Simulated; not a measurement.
# Structures of Sr2Bi: which is lowest?

Plane-wave DFT with scalar-relativistic PAW potentials, cutoff 420 eV, Γ-centred meshes chosen by cell and gap, Gaussian smearing with energies taken to zero width. Every cell was relaxed (cell and atoms) in a run of its own, within the symmetry of its start. Functional: PBE.

Relaxed structures (starts from databases or built by putting these elements on another compound's sites):
A. I4/mmm, 6 atoms in the computed cell, a = 5.144 Å, c = 18.139 Å; sites (symmetry × multiplicity) Sr 4mm × 4 + mmm. × 4, Bi 4mm × 4; start: database
B. I4/mmm, 3 atoms in the computed cell, a = 4.344 Å, c = 13.475 Å; sites (symmetry × multiplicity) Sr 4mm × 4, Bi 4/mmm × 2; start: built
C. P6/mmm, 3 atoms in the computed cell, a = 5.976 Å, c = 3.760 Å; sites (symmetry × multiplicity) Sr -6m2 × 2, Bi 6/mmm × 1; start: built

Task: Rank them by energy. Could pressure change the order?

Result:
| structure | group | E − E(lowest) (meV/atom) | V (Å³/atom) | gap on mesh (eV) |
| --- | --- | --- | --- | --- |
| A | I4/mmm | 0.0 | 39.99 | 0.00 |
| B | I4/mmm | 214 | 42.39 | 0.00 |
| C | P6/mmm | 572 | 38.76 | 0.00 |

A is lowest, 214 meV/atom under B. C is denser by 1.23 Å³/atom, so pressure favours it: ΔE/ΔV, with ΔE in eV and 1 eV/Å³ = 160.2 GPa, gives about 75 GPa for equal enthalpy if both cells were rigid; at such pressures compression changes ΔV much, so this is a scale only. Other structures may lie lower than all of these, and vibrations aren't counted.

Spin-orbit coupling is left out, which matters for the bands of heavy elements. For Tl, Pb and Bi spin-orbit coupling shifts energies too.

Timing: 3 timed runs behind this (PBE cell relaxation; inputs of 3 to 6 atoms) needed 34 s to 2.8 min of wall time each, on one thread of Intel Xeon 6975P-C (Granite Rapids). Launch command: `dft run input.yaml --threads 1 --pin off --max-ram 2560MiB --backend cpu --events-out ev --progress --plain --runs-dir out`. The hosts were shared, so the times are rough. The program was a development build.
